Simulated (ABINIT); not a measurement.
# MnO (Fm-3m) in ABINIT: notebook

One crystal, MnO, is run at these levels: LDA, PBEsol; tasks: relaxation of cell and atoms, single point.

Program: ABINIT 10.8.3 (patched build). These are calculated values, not measurements. Logs are shortened: lines on timing, memory, paths and dates and some standing lists are left out, and cuts for length are marked. The log counts tension as positive stress, the text compression.

### Step 1. The structure

Symmetry: Fm-3m, No. 225, cubic system. Conventional cell: a = 4.448 Å, b = 4.448 Å, c = 4.448 Å, α = 90.00°, β = 90.00°, γ = 90.00°. Mn (site symmetry m-3m) has 6 O at 2.22 Å as nearest neighbours. O (site symmetry m-3m) is surrounded by 6 Mn at 2.22 Å.

The cell is a database's computed one.

### Step 2. Relaxation of cell and atoms, LDA, collinear spin, ferromagnetic start

The input, run.abi:

```
# Pseudopotentials
pp_dirpath "./"
pseudos "Mn.upf, O.upf"

# Structure
acell 5.9433406616 5.9433406616 5.9433406616
rprim
     0.0000000000     0.7071067812     0.7071067812
     0.7071067812     0.0000000000     0.7071067812
     0.7071067812     0.7071067812     0.0000000000
ntypat 2
znucl 25 8
natom 2
typat 1 2
chkprim 0
chksymtnons 0
tolsym 1.0e-6
xred
            0.0            0.0            0.0
            1/2            1/2            1/2

# Plane-wave basis
ecut 48.0
ecutsm 0.5

# k points
kptopt 1
ngkpt 8 8 8
nshiftk 1
shiftk 0.0 0.0 0.0

# Exchange and correlation
ixc 7

# Bands and occupations
nband 16
occopt 3
tsmear 0.00183747

# Spin
nsppol 2
spinat
     0.0000000000     0.0000000000     4.0000000000
     0.0000000000     0.0000000000     0.0000000000

# SCF cycle
nstep 80
tolvrs 1.0e-12

# Output
iomode 3
prteig 0
prtebands 0
prtwf 0
prtden 0

# Relaxation
ionmov 2
optcell 2
ntime 50
tolmxf 2.0e-5
dilatmx 1.08
```

Potentials or basis: PseudoDojo NC SR LDA v0.4.1 standard.

Started as:

```bash
$ abinit run.abi > log 2>&1
```

run.abo:

```text
.Version 10.8.3 of ABINIT
 Symmetries : space group Fm -3 m (#225); Bravais cF (face-center cubic)
================================================================================
 Values of the parameters that define the memory need of the present run
     intxc =       0    ionmov =       2      iscf =       7    lmnmax =       6
     lnmax =       6     mgfft =      45  mpssoang =       3    mqgrid =    3001
     natom =       2  nloc_mem =       1    nspden =       2   nspinor =       1
    nsppol =       2      nsym =      48    n1xccc =    2501    ntypat =       2
    occopt =       3   xclevel =       1
       mpw =        2996          nfft =       91125          nkpt =          29
================================================================================
================================================================================

--------------------------------------------------------------------------------
------------- Echo of variables that govern the present computation ------------
--------------------------------------------------------------------------------
 -outvars: echo values of preprocessed input variables --------
            acell      5.9433406616E+00  5.9433406616E+00  5.9433406616E+00 Bohr
              amu      5.49380500E+01  1.59994000E+01
          chkprim           0
      chksymtnons           0
          dilatmx      1.08000000E+00
             ecut      4.80000000E+01 Hartree
           ecutsm      5.00000000E-01 Hartree
           ionmov           2
              ixc           7
         kptrlatt        8    0    0      0    8    0      0    0    8
          kptrlen      4.75467253E+01
            natom           2
            nband          16
            ngfft          45      45      45
             nkpt          29
           nspden           2
           nsppol           2
            nstep          80
             nsym          48
            ntime          50
           ntypat           2
           occopt           3
          optcell           2
           prtden           0
        prtebands           0
           prteig           0
            prtwf           0
            rprim      0.0000000000E+00  7.0710678120E-01  7.0710678120E-01
                       7.0710678120E-01  0.0000000000E+00  7.0710678120E-01
                       7.0710678120E-01  7.0710678120E-01  0.0000000000E+00
          spgroup         225
           spinat      0.0000000000E+00  0.0000000000E+00  4.0000000000E+00
                       0.0000000000E+00  0.0000000000E+00  0.0000000000E+00
           tolmxf      2.00000000E-05
           tolsym      1.00000000E-06
           tolvrs      1.00000000E-12
           tsmear      1.83747000E-03 Hartree
            typat      1  2
           xangst      0.0000000000E+00  0.0000000000E+00  0.0000000000E+00
                       2.2239077013E+00  2.2239077013E+00  2.2239077013E+00
            xcart      0.0000000000E+00  0.0000000000E+00  0.0000000000E+00
                       4.2025764848E+00  4.2025764848E+00  4.2025764848E+00
             xred      0.0000000000E+00  0.0000000000E+00  0.0000000000E+00
                       5.0000000000E-01  5.0000000000E-01  5.0000000000E-01
            znucl       25.00000    8.00000

================================================================================

 chkinp: Checking input parameters for consistency.

================================================================================
== DATASET  1 ==================================================================

--- !DatasetInfo
iteration_state: {dtset: 1, }
dimensions: {natom: 2, nkpt: 29, mband: 16, nsppol: 2, nspinor: 1, nspden: 2, mpw: 2996, }
cutoff_energies: {ecut:  48.0, pawecutdg:  -1.0, }
electrons: {nelect:   2.10000000E+01, charge:   0.00000000E+00, occopt:   3.00000000E+00, tsmear:   1.83747000E-03, }
meta: {optdriver: 0, ionmov: 2, optcell: 2, iscf: 7, paral_kgb: 0, }
...

 Exchange-correlation functional for the present dataset will be:
  LDA: Perdew-Wang 92 LSD fit to Ceperley-Alder data - ixc=7
  J.P.Perdew and Y.Wang, PRB 45, 13244 (1992)

 Real(R)+Recip(G) space primitive vectors, cartesian coordinates (Bohr,Bohr^-1):
 R(1)=  0.0000000  4.2025765  4.2025765  G(1)= -0.1189746  0.1189746  0.1189746
 R(2)=  4.2025765  0.0000000  4.2025765  G(2)=  0.1189746 -0.1189746  0.1189746
 R(3)=  4.2025765  4.2025765  0.0000000  G(3)=  0.1189746  0.1189746 -0.1189746
 Unit cell volume ucvol=  1.4844886E+02 bohr^3
 Angles (23,13,12)=  6.00000000E+01  6.00000000E+01  6.00000000E+01 degrees

 getcut: wavevector=  0.0000  0.0000  0.0000  ngfft=  45  45  45
         ecut(hartree)=     55.987   => boxcut(ratio)=   2.19792

--- Pseudopotential description ------------------------------------------------
- pspini: atom type   1  psp file is ./Mn.upf
  25.00000  15.00000  201201                  znucl, zion, pspdat
12 -1012 2 -1 1430                            pspcod,pspxc,lmax,lloc,mmax
     nproj     2     2     2

- pspini: atom type   2  psp file is ./O.upf
   8.00000   6.00000  201201                  znucl, zion, pspdat
12 -1012 2 -1 926                             pspcod,pspxc,lmax,lloc,mmax
     nproj     2     2     1

   4.74851174E+02                                ecore*ucvol(ha*bohr**3)
--------------------------------------------------------------------------------

================================================================================

=== [ionmov= 2] Broyden-Fletcher-Goldfarb-Shanno method (forces)
================================================================================

--- Iteration: ( 1/50) Internal Cycle: (1/1)
--------------------------------------------------------------------------------

---SELF-CONSISTENT-FIELD CONVERGENCE--------------------------------------------

--- !BeginCycle
iteration_state: {dtset: 1, itime: 1, icycle: 1, }
solver: {iscf: 7, nstep: 80, nline: 4, wfoptalg: 0, }
tolerances: {tolvrs: 1.00E-12, }
...
[... 713 lines left out ...]
  0.00000000000000E+00  3.97520261406560E+00  3.97520261406560E+00
  3.97520261406560E+00  0.00000000000000E+00  3.97520261406560E+00
  3.97520261406560E+00  3.97520261406560E+00  0.00000000000000E+00
 Unitary Cell Volume (ucvol) [Bohr^3]=  1.25634178302339E+02
 Angles (23,13,12)= [degrees]
  6.00000000000000E+01  6.00000000000000E+01  6.00000000000000E+01
 Lengths [Bohr]
  5.62178544999255E+00  5.62178544999255E+00  5.62178544999255E+00
 Stress tensor in cartesian coordinates (strten) [Ha/bohr^3]
 -1.15104427586554E-08  0.00000000000000E+00  0.00000000000000E+00
  0.00000000000000E+00 -1.15104427586554E-08  0.00000000000000E+00
  0.00000000000000E+00  0.00000000000000E+00 -1.15104427551860E-08
 Total energy (etotal) [Ha]= -1.25310805061044E+02

 Difference of energy with previous step (new-old):
           Absolute (Ha)=-4.08267E-08
           Relative     =-3.25803E-10

 At Broyd/MD step   7, gradients are converged :
  max grad (force/stress) = 1.1510E-06 < tolmxf= 2.0000E-05 ha/bohr (free atoms)

================================================================================

 ----iterations are completed or convergence reached----

 Mean square residual over all n,k,spin=   33.247E-18; max=  18.817E-17
 reduced coordinates (array xred) for    2 atoms
       0.000000000000      0.000000000000      0.000000000000
       0.500000000000      0.500000000000      0.500000000000
 rms dE/dt=  0.0000E+00; max dE/dt=  0.0000E+00; dE/dt below (all hartree)
    1       0.000000000000      0.000000000000      0.000000000000
    2       0.000000000000      0.000000000000      0.000000000000

 cartesian coordinates (angstrom) at end:
    1      0.00000000000000     0.00000000000000     0.00000000000000
    2      2.10358663065845     2.10358663065845     2.10358663065845

 cartesian forces (hartree/bohr) at end:
    1     -0.00000000000000    -0.00000000000000    -0.00000000000000
    2     -0.00000000000000    -0.00000000000000    -0.00000000000000
 frms,max,avg= 0.0000000E+00 0.0000000E+00   0.000E+00  0.000E+00  0.000E+00 h/b

 cartesian forces (eV/Angstrom) at end:
    1     -0.00000000000000    -0.00000000000000    -0.00000000000000
    2     -0.00000000000000    -0.00000000000000    -0.00000000000000
 frms,max,avg= 0.0000000E+00 0.0000000E+00   0.000E+00  0.000E+00  0.000E+00 e/A
 length scales=  5.621785449993  5.621785449993  5.621785449993 bohr
              =  2.974920742704  2.974920742704  2.974920742704 angstroms
 Fermi (or HOMO) energy (hartree) =   0.41630   Average Vxc (hartree)=  -0.50011
 Magnetization (Bohr magneton)=  3.98732624E+00
 Total spin up =  1.24936631E+01   Total spin down =  8.50633688E+00
 Eigenvalues (hartree) for nkpt=  29  k points, SPIN UP:
 kpt#   1, nband= 16, wtk=  0.00195, kpt=  0.0000  0.0000  0.0000 (reduced coord)
  -2.54405   -1.41168   -1.41168   -1.41168   -0.37656    0.24355    0.24355    0.24355
   0.29536    0.29536    0.29536    0.31793    0.31793    0.43394    0.94850    1.06330
      occupation numbers for kpt#   1
   1.00000    1.00000    1.00000    1.00000    1.00000    1.00000    1.00000    1.00000
   1.00000    1.00000    1.00000    1.00000    1.00000    0.00007    0.00000    0.00000
 prteigrs : prtvol=0 or 1, do not print more k-points.

 Eigenvalues (hartree) for nkpt=  29  k points, SPIN DOWN:
 kpt#   1, nband= 16, wtk=  0.00195, kpt=  0.0000  0.0000  0.0000 (reduced coord)
  -2.41194   -1.27454   -1.27454   -1.27454   -0.36112    0.25771    0.25771    0.25771
   0.40961    0.40961    0.40961    0.43844    0.43844    0.46514    0.96787    1.11551
      occupation numbers for kpt#   1
   1.00000    1.00000    1.00000    1.00000    1.00000    1.00000    1.00000    1.00000
   0.97442    0.97442    0.97442    0.00001    0.00001    0.00000    0.00000    0.00000
 prteigrs : prtvol=0 or 1, do not print more k-points.

--- !EnergyTerms
iteration_state     : {dtset: 1, itime: 7, icycle: 1, }
comment             : Components of total free energy in Hartree
kinetic             :  5.98729705934775E+01
hartree             :  2.90886819849702E+01
xc                  : -2.23472692040699E+01
Ewald energy        : -8.75930773747258E+01
psp_core            :  3.77963369985168E+00
local_psp           : -9.75987170713527E+01
non_local_psp       : -1.05126535558476E+01
internal            : -1.25310430927697E+02
'-kT*entropy'       : -3.74133347092857E-04
total_energy        : -1.25310805061044E+02
total_energy_eV     : -3.40988071731089E+03
band_energy         : -1.09628015531075E+01
...

 Cartesian components of stress tensor (hartree/bohr^3)
  sigma(1 1)= -1.15104428E-08  sigma(3 2)=  0.00000000E+00
  sigma(2 2)= -1.15104428E-08  sigma(3 1)=  0.00000000E+00
  sigma(3 3)= -1.15104428E-08  sigma(2 1)=  0.00000000E+00

-Cartesian components of stress tensor (GPa)         [Pressure=  3.3865E-04 GPa]
- sigma(1 1)= -3.38648918E-04  sigma(3 2)=  0.00000000E+00
- sigma(2 2)= -3.38648918E-04  sigma(3 1)=  0.00000000E+00
- sigma(3 3)= -3.38648918E-04  sigma(2 1)=  0.00000000E+00

== END DATASET(S) ==============================================================
================================================================================

 -outvars: echo values of variables after computation  --------
            acell      5.6217854500E+00  5.6217854500E+00  5.6217854500E+00 Bohr
           etotal     -1.2531080506E+02
            fcart     -0.0000000000E+00 -0.0000000000E+00 -0.0000000000E+00
                      -0.0000000000E+00 -0.0000000000E+00 -0.0000000000E+00
            rprim      0.0000000000E+00  7.0710678119E-01  7.0710678119E-01
                       7.0710678119E-01  0.0000000000E+00  7.0710678119E-01
                       7.0710678119E-01  7.0710678119E-01  0.0000000000E+00
           strten     -1.1510442759E-08 -1.1510442759E-08 -1.1510442755E-08
                       0.0000000000E+00  0.0000000000E+00  0.0000000000E+00
           xangst      0.0000000000E+00  0.0000000000E+00  0.0000000000E+00
                       2.1035866307E+00  2.1035866307E+00  2.1035866307E+00
             xred      0.0000000000E+00  0.0000000000E+00  0.0000000000E+00
                       5.0000000000E-01  5.0000000000E-01  5.0000000000E-01
 Calculation completed.
```

It took 12 min on 1 thread of Arm Neoverse V2, shared host; peak memory 0.13 GiB.

Results:

```yaml
Free_energy: -3409.8807 eV
Relaxed_volume: 9.31 Å³/atom
Relaxed_cell: a = 2.975 Å, b = 2.975 Å, c = 2.975 Å, α = 60.00°, β = 60.00°, γ = 60.00°
Space_group_after_relaxing_to_0.05_Å: Fm-3m (No. 225)
Energy_gained_by_relaxing: 90.6 meV/atom
Ionic_steps: 7
Pressure_after_relaxing: 0.0 GPa
Band_gap_on_the_k_mesh: none (metal or under the smearing width)
Net_moment: 3.99 μB per cell
Site_moments: Mn +3.54; O +0.20 μB
```

Step by step:
```tsv
step	energy change (eV)	largest force (eV/Å)	pressure (GPa)	volume (Å³)
1	0.0000	0.0000	-16.00	22.00
2	-0.0879	0.0000	-10.32	20.94
3	-0.1701	0.0000	-4.79	19.33
4	-0.1759	0.0000	3.98	18.18
5	-0.1811	0.0000	-0.43	18.67
6	-0.1812	0.0000	-0.05	18.62
7	-0.1812	0.0000	0.00	18.62
```

Final structure:
```
CELL_PARAMETERS angstrom
0.00000 2.10359 2.10359
2.10359 0.00000 2.10359
2.10359 2.10359 0.00000
ATOMIC_POSITIONS crystal
Mn 0.00000 0.00000 0.00000
O 0.50000 0.50000 0.50000
```

Caveat: the volume moved by over 15 %; a cell with one magnetic atom can't hold antiferromagnetic order, which such compounds often take; semilocal functionals often make such compounds metallic where correlation or magnetic order opens a gap, which also shifts bond lengths.

### Step 3. Single point, LDA, collinear spin, ferromagnetic start (cell relaxed)

The input, run.abi:

```
# Pseudopotentials
pp_dirpath "./"
pseudos "Mn.upf, O.upf"

# Structure
acell 5.6217854444 5.6217854444 5.6217854444
rprim
     0.0000000000     0.7071067812     0.7071067812
     0.7071067812     0.0000000000     0.7071067812
     0.7071067812     0.7071067812     0.0000000000
ntypat 2
znucl 25 8
natom 2
typat 1 2
xred
     0.0000000000     0.0000000000     0.0000000000
     0.5000000000     0.5000000000     0.5000000000
chkprim 0
chksymtnons 0
tolsym 1.0e-6

# Plane-wave basis
ecut 48.0

# k points
kptopt 1
ngkpt 8 8 8
nshiftk 1
shiftk 0.0 0.0 0.0

# Exchange and correlation
ixc 7

# Bands and occupations
nband 16
occopt 3
tsmear 0.05 eV

# Spin
nsppol 2
spinat
     0.0000000000     0.0000000000     4.0000000000
     0.0000000000     0.0000000000     0.0000000000

# SCF cycle
nstep 100
tolvrs 1.0e-10

# Output
iomode 3
prtwf 0
prteig 0
prtebands 0
enunit 1
prtden 1
prtvha 1
prtvclmb 1
prtpot 1
```

Potentials or basis: PseudoDojo NC SR LDA v0.4.1 standard.

Started as:

```bash
$ abinit run.abi > log 2>&1
```

It took 54 s on 1 thread of Arm Neoverse V2, shared host; peak memory 0.09 GiB.

It converged, with:

* Free energy: -3409.8808 eV
* Pressure: 0.0 GPa
* Band gap on the k mesh: none (metal or under the smearing width)
* Net moment: 3.99 μB per cell
* Site moments: Mn +3.55; O +0.20 μB
* Valence electrons inside the program's atomic spheres: Mn 12.94; O 6.28

Levels at points of the mesh, in eV from the Fermi level:
Spin up:
```csv
k point,band 11,band 12,band 13,band 14,band 15,band 16
"(0.00, 0.00, 0.00)",-3.29,-2.68,-2.68,0.48,14.48,17.61
"(0.50, 0.00, 0.00)",-1.59,0.75,0.75,3.91,9.17,12.98
"(0.50, 0.50, 0.00)",-1.65,-1.65,-1.38,6.35,8.68,11.40
```
Spin down:
| k point | band 7 | band 8 | band 9 | band 10 | band 11 | band 12 |
| --- | --- | --- | --- | --- | --- | --- |
| (0.00, 0.00, 0.00) | -4.32 | -4.32 | -0.18 | -0.18 | -0.18 | 0.60 |
| (0.50, 0.00, 0.00) | -6.27 | -6.27 | 1.41 | 1.41 | 1.43 | 3.59 |
| (0.50, 0.50, 0.00) | -5.43 | -5.43 | -2.13 | 1.35 | 1.95 | 1.96 |

Caveat: a cell with one magnetic atom can't hold antiferromagnetic order, which such compounds often take; semilocal functionals often make such compounds metallic where correlation or magnetic order opens a gap, which also shifts bond lengths.

### Step 4. Single point, PBEsol, collinear spin, ferromagnetic start

The input, run.abi:

```
# Pseudopotentials
pp_dirpath "./"
pseudos "Mn.upf, O.upf"

# Structure
acell 3*1.0
rprim
     0.0000000000     4.2025764847     4.2025764847
     4.2025764847     0.0000000000     4.2025764847
     4.2025764847     4.2025764847     0.0000000000
ntypat 2
znucl 25 8
natom 2
typat 1 2
xred
     0.0000000000     0.0000000000     0.0000000000
     0.5000000000     0.5000000000     0.5000000000

# Plane-wave basis
ecut 42.0

# k points
kptopt 1
ngkpt 8 8 8
nshiftk 1
shiftk 0.0 0.0 0.0

# Exchange and correlation
ixc -116133

# Bands and occupations
nband 16
occopt 3
tsmear 0.05 eV

# Spin
nsppol 2
spinat
     0.0000000000     0.0000000000     4.0000000000
     0.0000000000     0.0000000000     0.0000000000

# SCF cycle
nstep 100
tolvrs 1.0e-10

# Output
iomode 3
prtwf 0
prteig 0
prtebands 0
enunit 2
prtden 1
prtvha 1
prtvclmb 1
prtpot 1
```

Potentials or basis: PseudoDojo NC SR PBEsol v0.4.1 standard.

Started as:

```bash
$ abinit run.abi > log 2>&1
```

Wall time 69 s (1 thread of Arm Neoverse V1, shared host); peak memory 0.1 GiB.

It converged, with:

```
Free energy                                           : -3408.9607 eV
Pressure                                              : -8.4 GPa
Band gap on the k mesh                                : none (metal or under the smearing width)
Net moment                                            : 4.81 μB per cell
Site moments                                          : Mn +4.16; O +0.25 μB
Valence electrons inside the program's atomic spheres : Mn 12.79; O 6.14
```

Levels at points of the mesh, in eV from the Fermi level:
Spin up:
```tsv
k point	band 11	band 12	band 13	band 14	band 15	band 16
(0.00, 0.00, 0.00)	-3.23	-2.70	-2.70	-0.54	13.81	16.10
(0.50, 0.00, 0.00)	-1.88	0.21	0.21	3.38	7.69	11.76
(0.50, 0.50, 0.00)	-2.05	-2.05	-1.91	4.99	7.73	10.24
```
Spin down:
| k point | band 4 | band 5 | band 6 | band 7 | band 8 | band 9 | band 10 | band 11 | band 12 | band 13 |
| --- | --- | --- | --- | --- | --- | --- | --- | --- | --- | --- |
| (0.00, 0.00, 0.00) | -45.52 | -19.65 | -3.30 | -3.30 | -3.30 | 0.72 | 0.84 | 0.84 | 0.84 | 1.50 |
| (0.50, 0.00, 0.00) | -45.53 | -18.67 | -7.36 | -4.78 | -4.78 | 2.04 | 2.10 | 2.10 | 3.77 | 3.77 |
| (0.50, 0.50, 0.00) | -45.54 | -18.70 | -6.40 | -4.29 | -4.29 | -0.78 | 2.09 | 2.29 | 2.54 | 2.54 |

Caveat: a cell with one magnetic atom can't hold antiferromagnetic order, which such compounds often take; semilocal functionals often make such compounds metallic where correlation or magnetic order opens a gap, which also shifts bond lengths. With open d or f shells a metallic result of PBEsol can be an artefact of self-interaction; +U or a hybrid may open a gap.

(Part 1 of 2 ends here.)
